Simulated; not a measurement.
**AlB2-type LaHg₂**

**What was measured.** A cell as deposited of hexagonal LaHg2 (space group P6/mmm), temperature not stated, from the Crystallography Open Database (1951), has a, c = 4.958, 3.640 Å and 25.83 Å³/atom.

Method: PBE, scalar-relativistic; no spin polarisation; PAW, 420 eV, Γ-centred 10×10×8 mesh, 0.05 eV Gaussian smearing; PAW files: the program's generated set soft_2.

```cif
data_structure
_symmetry_space_group_name_H-M 'P 1'
_symmetry_Int_Tables_number 1
_cell_length_a 5.0949
_cell_length_b 5.0949
_cell_length_c 3.5920
_cell_angle_alpha 90.000
_cell_angle_beta 90.000
_cell_angle_gamma 120.000
_cell_volume 80.75
loop_
_atom_site_label
_atom_site_type_symbol
_atom_site_fract_x
_atom_site_fract_y
_atom_site_fract_z
_atom_site_occupancy
La1 La 0.00000 0.00000 0.00000 1
Hg1 Hg 0.33333 0.66667 0.50000 1
Hg2 Hg 0.66667 0.33333 0.50000 1
```

The start was a prototype's sites filled with these elements; the Crystallography Open Database holds the compound in this structure.

The geometry was relaxed with PBE and stays fixed; the gap of the first row includes a band path, the others are on their meshes. A negative pressure means that the level wants a smaller cell.

```csv
level,k-mesh,gap (eV),P (GPa),f electrons (Löwdin),rough cost (core-min)
PBE,10×10×8,metal,0.0,0.22,–
r²SCAN,"10×10×8, 500 eV",metal,-1.4,0.20,1
PBEsol,10×10×8,metal,-3.8,0.22,0.3
PBE with spin–orbit coupling,10×10×8,metal,-0.9,0.22,3
```

(1) What do the gap and the pressure become under LDA (10×10×8)?

Answer:

(1) Gap zero (metallic), pressure -6.0 GPa; cost of the order of 18 core-seconds.

**Why the levels differ.**

To first order a pressure P at this geometry moves the equilibrium volume by ΔV/V ≈ P/B0, with B0 = 48 GPa from PBE's equation of state: PBE with spin–orbit coupling −0.89/47.8 = −1.9 %, about 26.4 Å³/atom; r²SCAN −1.45/47.8 = −3.0 %, about 26.1 Å³/atom; PBEsol −3.82/47.8 = −8.0 %, about 24.8 Å³/atom (from 26.92). These are estimates, not relaxations, and those over 6 % overshoot where the cell shrinks, since it stiffens.

The pressures rise from LDA over PBEsol to PBE. The gradient terms favour an uneven density and so weaken the binding; PBEsol's are smaller than PBE's, and LDA has none.

**Against experiment.** PBE gives 5.095, 3.592 Å and 26.92 Å³/atom, +4.2 % in volume (+1.4 % in length) from the database's cell. The axes miss by +2.8 %, −1.3 %, so errors cancel in the volume. PBE usually overestimates volumes by a few per cent. The static lattice also lacks zero-point motion and thermal expansion, roughly 1.0 to 2.4 % in volume at 300 K (room temperature assumed) by Grüneisen's rule, γ·3k_BT/(B0·V0) with γ of 1 to 2.5, so its own overestimate is larger than the figure. Spin–orbit coupling, left out, also moves the volume of such heavy elements' compounds.

Pressures are a third of the stress tensor's trace; costs are rough, on shared cores (Arm Neoverse N1).
